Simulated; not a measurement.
# CdS: the effect of functional

CdS:

```xyz
2
Lattice="4.3447 0.0000 0.0000 -2.1724 3.7627 0.0000 0.0000 0.0000 5.9180" Properties=species:S:1:pos:R:3 pbc="T T T"
Cd    0.0000    0.0000    2.6199
S     2.1724    1.2542    2.5702
```

Measurements of this composition are mostly on another form, of space group No. 186.

The cell isn't the ideal one: volume scaled by 1.06.

Alike in all runs:

* Program: an electronic-structure code
* Task: single point
* Potentials or basis: all-electron LAPW, scalar-relativistic
* Basis error allowed: 0.001 eV/atom
* k mesh: 7 × 7 × 5
* Occupations: fermi-dirac, width 0.05 eV
* Spin: no spin polarisation

Problem. One run gave: gap on the mesh 1.06 eV; pressure -3.6 GPa; largest force 0.04 eV/Å. Which functional did it use?
A. PBEsol
B. LDA
C. r2SCAN

Solution. B.

```csv
functional,cutoff,gap on the mesh (eV),pressure (GPa),largest force (eV/Å)
LDA,251 eV (chosen from the basis error),1.06,-3.6,0.04
PBEsol,250 eV (chosen from the basis error),1.24,-2.7,0.03
r2SCAN,250 eV (chosen from the basis error),1.80,-2.2,0.03
```

Caveats: an odd mesh through Γ misses points on the zone boundary, where band edges often lie.

Wall-clock times with 2 atoms in the input: LDA single point, 39 s; PBEsol single point, 39 s; r2SCAN single point, 51 s. They ran on one thread of Arm Neoverse N1. Each time covers all that its run computed. The hosts were shared, and the program was a development build.
